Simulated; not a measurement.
Runs of the program on MnO2. It takes space group R-3m (No. 166, trigonal). The conventional cell has a = 2.857 Å, b = 2.857 Å, c = 13.752 Å, α = 90.00°, β = 90.00°, γ = 120.00°. Mn (site symmetry -3m) is surrounded by 6 O at 1.90 Å. O (site symmetry 3m) is surrounded by 3 Mn at 1.90 Å. Measurements of this composition are mostly on another form, of space group No. 136.

```tsv
task	level	potentials or basis	cutoff (eV)	basis error allowed	gap on the mesh (eV)	pressure (GPa)	moment (μB)	V0 of scaled cells (Å³/atom)	B0 (GPa)	largest force (eV/Å)
single point	PBEsol	all-electron LAPW, scalar-relativistic	452	0.001 eV/atom	0.78	-2.0	3.00	-	-	0.16
band structure	PBEsol	all-electron LAPW, inner shells corrected to Dirac's equation	418	0.002 eV/atom	0.78	-2.0	3.00	-	-	0.16
equation of state	PBEsol	all-electron LAPW, scalar-relativistic	-	0.001 eV/atom	-	-	-	10.69	206	-
band structure	PBEsol	all-electron LAPW, non-relativistic	418	0.002 eV/atom	0.75	-0.8	3.00	-	-	(b)
band structure	r2SCAN	all-electron LAPW, scalar-relativistic	418	0.002 eV/atom	(c)	-0.8	3.00	-	-	0.09
equation of state	r2SCAN	all-electron LAPW, scalar-relativistic	-	0.002 eV/atom	-	-	-	10.76	210	-
band structure	PBEsol	all-electron PAW datasets made for the crystal	520	-	0.78	-2.0	3.00	-	-	0.16
band structure	PBEsol	all-electron LAPW, scalar-relativistic	418	0.002 eV/atom	0.78	-2.0	3.00	-	-	0.16
band structure	LDA	all-electron LAPW, scalar-relativistic	417	0.002 eV/atom	(d)	-8.5	3.00	-	-	0.53
equation of state	LDA	all-electron LAPW, scalar-relativistic	-	0.002 eV/atom	-	-	-	10.37	(a)	-
```

Alike in all rows: spin collinear, ferromagnetic start; cell as given; k mesh 11 × 11 × 11; smearing fermi-dirac 0.05 eV.

**Question.** Estimate the missing entries.

**Answer.** (a) 227; (b) 0.07; (c) 1.99; (d) 0.48.

Caveats: a cell with one magnetic atom can't hold antiferromagnetic order, which such compounds often take (some runs); the cell was scaled at fixed shape and fractional positions, which overstates the stiffness of a crystal with free parameters, most of all of layers and chains (some runs); an odd mesh through Γ misses points on the zone boundary, where band edges often lie (some runs).

Not every run made on this cell is shown here.

Wall-clock times with 3 atoms in the input: LDA band structure, 14 s; r2SCAN band structure, 20 s; PBEsol band structure (4 runs), 23 to 29 s each; PBEsol single point, 30 s; LDA equation of state, 2.4 min; r2SCAN equation of state, 3.6 min; PBEsol equation of state, 4.1 min. They ran on 4 threads of various AMD EPYC, Arm Neoverse and Intel Xeon processors. The times give a sense of scale, and aren't a controlled comparison. The hosts were shared, and the program was a development build.
